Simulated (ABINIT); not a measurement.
# MnRh (P4/mmm) in ABINIT: further runs, part 2 of 2

ABINIT 10.8.3 (patched build). The steps go on from the part before.

## 3. Hubbard U by linear response, LDA+U, collinear spin, ferromagnetic start

run.abi reads:

```
ndtset 2

pp_dirpath "./"
pseudos "Mn.LDA_PW-JTH.xml, Rh.LDA_PW-JTH.xml"

acell 2.7789296501 2.7789296501 3.56 Angstrom
rprim
     1.0000000000     0.0000000000     0.0000000000
     0.0000000000     1.0000000000     0.0000000000
     0.0000000000     0.0000000000     1.0000000000
ntypat 2
znucl 25 45
natom 2
typat 1 2
xred
            0.0            0.0            0.0
            1/2            1/2            1/2

ecut 26.0
pawecutdg 48.0

kptopt 2
ngkpt 5 5 4
nshiftk 1
shiftk 0.0 0.0 0.0

ixc 7

nband 22
occopt 4
tsmear 0.1 eV

nsppol 2
spinat
     0.0000000000     0.0000000000     4.0000000000
     0.0000000000     0.0000000000     0.6000000000
nsym 1

usepawu 1
lpawu 2 -1
upawu 0.0 0.0 eV
jpawu 0.0 0.0 eV
dmatpuopt 2

nstep 120
tolvrs 1.0e-9

prteig 0
prtebands 0
prtden 0
prtwf 0

irdwfk 1
macro_uj 1
pawujat 1
pawujv1 -0.1 eV
pawujv2 0.1 eV
```

gs.abi reads:

```
pp_dirpath "./"
pseudos "Mn.LDA_PW-JTH.xml, Rh.LDA_PW-JTH.xml"

acell 2.7789296501 2.7789296501 3.56 Angstrom
rprim
     1.0000000000     0.0000000000     0.0000000000
     0.0000000000     1.0000000000     0.0000000000
     0.0000000000     0.0000000000     1.0000000000
ntypat 2
znucl 25 45
natom 2
typat 1 2
xred
            0.0            0.0            0.0
            1/2            1/2            1/2

ecut 26.0
pawecutdg 48.0

kptopt 2
ngkpt 5 5 4
nshiftk 1
shiftk 0.0 0.0 0.0

ixc 7

nband 22
occopt 4
tsmear 0.1 eV

nsppol 2
spinat
     0.0000000000     0.0000000000     4.0000000000
     0.0000000000     0.0000000000     0.6000000000
nsym 1

usepawu 1
lpawu 2 -1
upawu 0.0 0.0 eV
jpawu 0.0 0.0 eV
dmatpuopt 2

nstep 120
tolvrs 1.0e-9

prteig 0
prtebands 0
prtden 0
```

Potentials or basis: JTH PAW LDA v2.0.

Run with:

```console
$ abinit gs.abi > log 2>&1
$ ln -s gso_WFK runi_DS1_WFK
$ ln -s gso_WFK runi_DS2_WFK
$ abinit run.abi > log 2>&1
$ lruj runo_DS1_LRUJ.nc runo_DS2_LRUJ.nc > lruj.log 2>&1
```

run.abo:

```text
.Version 10.8.3 of ABINIT
 DATASET    1 : space group P1 (#  1); Bravais aP (primitive triclinic)
================================================================================
 Values of the parameters that define the memory need for DATASET  1.
     intxc =       0    ionmov =       0      iscf =      17    lmnmax =      18
     lnmax =       6     mgfft =      32  mpssoang =       3    mqgrid =    3001
     natom =       2  nloc_mem =       2    nspden =       2   nspinor =       1
    nsppol =       2      nsym =       1    n1xccc =       1    ntypat =       2
    occopt =       4   xclevel =       1
       mpw =        1185          nfft =       23328          nkpt =          51
 PAW method is used; the additional fine FFT grid is defined by:
   mgfftf=        45    nfftf =     58320
================================================================================
================================================================================

 DATASET    2 : space group P1 (#  1); Bravais aP (primitive triclinic)
================================================================================
 Values of the parameters that define the memory need for DATASET  2.
     intxc =       0    ionmov =       0      iscf =      17    lmnmax =      18
     lnmax =       6     mgfft =      32  mpssoang =       3    mqgrid =    3001
     natom =       2  nloc_mem =       2    nspden =       2   nspinor =       1
    nsppol =       2      nsym =       1    n1xccc =       1    ntypat =       2
    occopt =       4   xclevel =       1
       mpw =        1185          nfft =       23328          nkpt =          51
 PAW method is used; the additional fine FFT grid is defined by:
   mgfftf=        45    nfftf =     58320
================================================================================
================================================================================

--------------------------------------------------------------------------------
------------- Echo of variables that govern the present computation ------------
--------------------------------------------------------------------------------
 -outvars: echo values of preprocessed input variables --------
            acell      5.2514159619E+00  5.2514159619E+00  6.7274250082E+00 Bohr
              amu      5.49380500E+01  1.02905500E+02
         atvshift1      -0.00367   -0.00367   -0.00367   -0.00367   -0.00367
                        -0.00367   -0.00367   -0.00367   -0.00367   -0.00367
                         0.00000    0.00000    0.00000    0.00000    0.00000
                         0.00000    0.00000    0.00000    0.00000    0.00000
         atvshift2       0.00367    0.00367    0.00367    0.00367    0.00367
                         0.00367    0.00367    0.00367    0.00367    0.00367
                         0.00000    0.00000    0.00000    0.00000    0.00000
                         0.00000    0.00000    0.00000    0.00000    0.00000
           diemix      4.50000000E-01
             ecut      2.60000000E+01 Hartree
           irdwfk           1
                       outvar_i_n : Printing only first  50 k-points.
              ixc           7
           jdtset        1    2
                       outvar_i_n : Printing only first  50 k-points.
           kptopt           2
         kptrlatt        5    0    0      0    5    0      0    0    4
          kptrlen      2.62570798E+01
            lpawu           2      -1
         macro_uj        1
            natom           2
            nband          22
        natvshift        5
           ndtset           2
            ngfft          27      27      32
          ngfftdg          36      36      45
             nkpt          51
           nspden           2
           nsppol           2
            nstep         120
             nsym           1
           ntypat           2
[... 703 lines left out ...]
 rms dE/dt=  1.9927E-08; max dE/dt=  1.3876E-08; dE/dt below (all hartree)
    1      -0.000000000165      0.000000013876      0.000000006731
    2      -0.000000025024     -0.000000038962      0.000000000720

 cartesian coordinates (angstrom) at end:
    1      0.00000000000000     0.00000000000000     0.00000000000000
    2      1.38946482505000     1.38946482505000     1.78000000000000

 cartesian forces (hartree/bohr) at end:
    1     -0.00000000236688    -0.00000000503081    -0.00000000044676
    2      0.00000000236688     0.00000000503081     0.00000000044676
 frms,max,avg= 3.2202896E-09 5.0308108E-09   2.398E-09  2.388E-09 -5.537E-10 h/b

 cartesian forces (eV/Angstrom) at end:
    1     -0.00000012171010    -0.00000025869469    -0.00000002297340
    2      0.00000012171010     0.00000025869469     0.00000002297340
 frms,max,avg= 1.6559395E-07 2.5869469E-07   1.233E-07  1.228E-07 -2.847E-08 e/A
 length scales=  5.251415961854  5.251415961854  6.727425008232 bohr
              =  2.778929650100  2.778929650100  3.560000000000 angstroms
 Fermi (or HOMO) energy (hartree) =   0.43881   Average Vxc (hartree)=  -0.47295
 Magnetization (Bohr magneton)=  3.11511728E+00
 Total spin up =  1.75575586E+01   Total spin down =  1.44424414E+01
 Eigenvalues (hartree) for nkpt=  51  k points, SPIN UP:
 kpt#   1, nband= 22, wtk=  0.01000, kpt=  0.0000  0.0000  0.0000 (reduced coord)
  -2.50542   -2.44075   -1.36919   -1.36739   -1.36739   -1.26291   -1.25731   -1.25731
   0.14321    0.23894    0.25090    0.34008    0.34008    0.36430    0.38481    0.41188
   0.44823    0.45870    0.45870    0.58530    0.86192    0.86192
      occupation numbers for kpt#   1
   1.00000    1.00000    1.00000    1.00000    1.00000    1.00000    1.00000    1.00000
   1.00000    1.00000    1.00000    1.00000    1.00000    1.00000    1.00000    1.00000
   0.00048    0.00000    0.00000    0.00000    0.00000    0.00000
 prteigrs : prtvol=0 or 1, do not print more k-points.

 Eigenvalues (hartree) for nkpt=  51  k points, SPIN DOWN:
 kpt#   1, nband= 22, wtk=  0.01000, kpt=  0.0000  0.0000  0.0000 (reduced coord)
  -2.43881   -2.38881   -1.26773   -1.25963   -1.25963   -1.24976   -1.24976   -1.24915
   0.15772    0.26339    0.26789    0.37088    0.37088    0.41894    0.44098    0.48929
   0.51916    0.52405    0.52405    0.60142    0.87963    0.87963
      occupation numbers for kpt#   1
   1.00000    1.00000    1.00000    1.00000    1.00000    1.00000    1.00000    1.00000
   1.00000    1.00000    1.00000    1.00000    1.00000    1.00000    0.06715    0.00000
   0.00000    0.00000    0.00000    0.00000    0.00000    0.00000
 prteigrs : prtvol=0 or 1, do not print more k-points.

--- !EnergyTerms
iteration_state     : {dtset: 2, }
comment             : Components of total free energy in Hartree
kinetic             :  2.76582870284613E+01
hartree             :  4.03518025074027E+01
xc                  : -8.78760619058724E+00
Ewald energy        : -1.63662292808337E+02
psp_core            :  8.76448085320747E+00
local_psp           : -1.32783584423736E+02
PAW spherical_terms :  1.18643000316034E+01
internal            : -2.16594613001985E+02
'-kT*entropy'       :  2.66966210148071E-05
total_energy        : -2.16594586305364E+02
total_energy_eV     : -5.89383894674373E+03
...

--- !EnergyTermsDC
iteration_state     : {dtset: 2, }
comment             : '"Double-counting" decomposition of free energy'
band_energy         : -1.97872603599518E+01
Ewald energy        : -1.63662292808337E+02
psp_core            :  8.76448085320747E+00
xc_dc               : -3.76328300308902E+01
PAW spherical_terms : -4.25952236549238E+00
internal            : -2.16577424711464E+02
'-kT*entropy'       :  2.66966210148071E-05
total_energy_dc     : -2.16577398014843E+02
total_energy_dc_eV  : -5.89337122953145E+03
...

--- !EnergyTermsWithPAWCore
iteration_state     : {dtset: 2, }
comment             : 'Components of total free energy, including PAW core contributions'
Total energy        : -5.93633679915985E+03
Total energy DC     : -5.93631961086933E+03
Total energy (eV)   : -1.61535953528169E+05
Total energy DC (eV): -1.61535485810957E+05
...

 Cartesian components of stress tensor (hartree/bohr^3)
  sigma(1 1)=  4.64699250E-04  sigma(3 2)=  1.29868302E-11
  sigma(2 2)=  4.64699168E-04  sigma(3 1)= -2.00515052E-12
  sigma(3 3)=  7.30896030E-04  sigma(2 1)=  4.50790700E-13

-Cartesian components of stress tensor (GPa)         [Pressure= -1.6283E+01 GPa]
- sigma(1 1)=  1.36719240E+01  sigma(3 2)=  3.82085736E-07
- sigma(2 2)=  1.36719215E+01  sigma(3 1)= -5.89935651E-08
- sigma(3 3)=  2.15037036E+01  sigma(2 1)=  1.32627203E-08

== END DATASET(S) ==============================================================
================================================================================

 -outvars: echo values of variables after computation  --------
            acell      5.2514159619E+00  5.2514159619E+00  6.7274250082E+00 Bohr
           etotal1    -2.1661186093E+02
           etotal2    -2.1657739801E+02
            fcart1     1.4805031223E-09 -2.1227609499E-09  1.1029052298E-09
                      -1.4805031223E-09  2.1227609499E-09 -1.1029052298E-09
            fcart2    -2.3668845991E-09 -5.0308107780E-09 -4.4676159388E-10
                       2.3668845991E-09  5.0308107780E-09  4.4676159388E-10
           strten1     4.8699073450E-04  4.8699072953E-04  7.4288070175E-04
                       4.4442588259E-12 -2.9110026090E-12  2.0188484619E-12
           strten2     4.6469924980E-04  4.6469916796E-04  7.3089603022E-04
                       1.2986830207E-11 -2.0051505221E-12  4.5079070029E-13
           xangst      0.0000000000E+00  0.0000000000E+00  0.0000000000E+00
                       1.3894648251E+00  1.3894648251E+00  1.7800000000E+00
             xred      0.0000000000E+00  0.0000000000E+00  0.0000000000E+00
                       5.0000000000E-01  5.0000000000E-01  5.0000000000E-01
 Calculation completed.
```

What came out:

```yaml
Free_energy: -5893.8396 eV
Pressure: -16.6 GPa
Band_gap_on_the_k_mesh: none (metal or under the smearing width)
Net_moment: 3.11 μB per cell
Site_moments: Mn +2.93; Rh +0.05 μB
Hubbard_U_from_linear_response: 7.12 eV
```

Stress tensor (GPa, compression positive):
```
-13.99   0.00   0.00
  0.00 -13.99   0.00
  0.00   0.00 -21.68
```

Eigenvalues of the final occupation matrices:
| site | spin | trace | eigenvalues |
| --- | --- | --- | --- |
| atom 1 | 1 | 3.80 | 0.69 0.69 0.77 0.80 0.84 |
| atom 1 | 2 | 0.89 | 0.10 0.14 0.17 0.24 0.24 |

Caveat: the k mesh is coarse (spacing up to 0.45 Å⁻¹), so the values aren't converged; the shifted atom has its images in every cell, so this scalar value isn't converged in cell size and belongs to these projectors alone; the U is typed as a test and isn't derived for this compound. The state reached can hang on the start; a lower one may exist.
